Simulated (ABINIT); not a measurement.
Runs of ABINIT 10.8.3 (patched build) on SnAs. It takes space group Fm-3m (No. 225, cubic). The conventional cell has a = 5.681 Å, b = 5.681 Å, c = 5.681 Å, α = 90.00°, β = 90.00°, γ = 90.00°. Around Sn (site symmetry m-3m) lie 6 As at 2.84 Å. As (site symmetry m-3m) is surrounded by 6 Sn at 2.84 Å. 

```tsv
task	level	potentials or basis	cutoff (eV)	fine-grid cutoff	gap on the mesh (eV)	V0 of scaled cells (Å³/atom)	B0 (GPa)
equation of state	LDA	JTH PAW LDA v2.0 sp	408	816.342 eV	-	22.86	77
band structure	LDA	PseudoDojo NC SR LDA v0.4.1 standard	1088	-	none	-	-
band structure	revPBE	JTH PAW PBE v2.0	408	816.342 eV	none	-	-
equation of state	revPBE+D3	JTH PAW PBE v2.0	408	816.342 eV	-	(a)	64
```

Alike in all rows: no spin polarisation; cell as given; k mesh 8 × 8 × 8; smearing fermi-dirac 0.05 eV.

Question: Estimate the missing entries.

Answer: (a) 24.07.

Caveats: pressures at fixed basis lie under the slope of the energies (some runs); spin-orbit coupling is left out, which moves the levels of the heavy elements (some runs); the PAW data sets were made with another functional, which shifts forces and pressure a little (some runs); this set keeps more shells in the core, which shifts pressures and gaps (some runs).

A k mesh can miss the band edges, and the runs leave out spin-orbit coupling on As, Sn.

A gap of «none» marks a metal or a gap under the smearing width.

Runs at the PBE level aren't shown here.

Wall time of the runs with 2 atoms in the input: LDA equation of state, 29 s; revPBE band structure, 54 s; revPBE+D3 equation of state, 92 s; LDA band structure, 3.3 min. They ran on one thread of Arm Neoverse V2. Launch command: `abinit run.abi > log 2>&1`. This isn't a like-for-like benchmark. The hosts were shared, so the times are rough.
